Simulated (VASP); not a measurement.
Crystal: CaCo2As2.

```xyz
5
Lattice="-2.0044 2.0044 5.0470 2.0044 -2.0044 5.0470 2.0044 2.0044 -5.0470" Properties=species:S:1:pos:R:3 pbc="T T T"
As    0.0000    0.0000    6.4250
As    0.0000    0.0000    3.6690
Co    2.0044    0.0000    2.5235
Co    0.0000    2.0044    2.5235
Ca    0.0000    0.0000    0.0000
```

The cell is a database's computed one.

- Program: VASP 6.6.1
- Task: relaxation of cell and atoms
- Functional: PBE
- Potentials or basis: VASP PAW PBE potentials, release 64 (As, Co, Ca_sv)
- Cutoff: 600 eV
- k mesh: 7 × 7 × 7
- Occupations: fermi-dirac, width 0.05 eV
- Spin: collinear spin, ferromagnetic start
- Starting moments: [0.0, 0.0, 2.0, 2.0, 0.0] μB

At the start: pressure 2.7 GPa; volume 16.22 Å³/atom.

Question: How do energy, volume and symmetry change on relaxing?

Answer: Over 9 steps the energy falls by 4.4 meV/atom and the volume is 16.59 Å³/atom (+2.2 %); space group I4/mmm (No. 139, to 0.05 Å); moment 1.33 μB per cell.

The path:
```tsv
step	energy change (eV)	largest force (eV/Å)	pressure (GPa)	volume (Å³)
1	0.0000	0.3882	2.74	81.10
2	-0.0082	0.2103	-2.16	84.41
3	-0.0197	0.0380	-0.13	82.95
4	-0.0210	0.0152	-0.09	82.90
5	-0.0220	0.0323	0.04	82.80
6	-0.0220	0.0288	0.04	82.80
7	-0.0221	0.0133	0.05	82.86
8	-0.0222	0.0108	0.04	82.95
9	-0.0222	0.0054	-0.01	82.93
```

Final structure:
```
As Co Ca
1.0
    -2.00847    2.00847    5.13931
     2.00847   -2.00847    5.13931
     2.00847    2.00847   -5.13931
As Co Ca
2 2 1
Direct
  0.63519 0.63519 0.00000
  0.36481 0.36481 0.00000
  0.25000 0.75000 0.50000
  0.75000 0.25000 0.50000
  0.00000 0.00000 0.00000
```

The PBE cell relaxation behind this (5 atoms in its input) took 30 min of wall time on one MPI rank of Intel Xeon Platinum 8488C (Sapphire Rapids). Command: `mpirun -np 1 vasp_std > vasp.out`. The host was shared, so the time is rough.
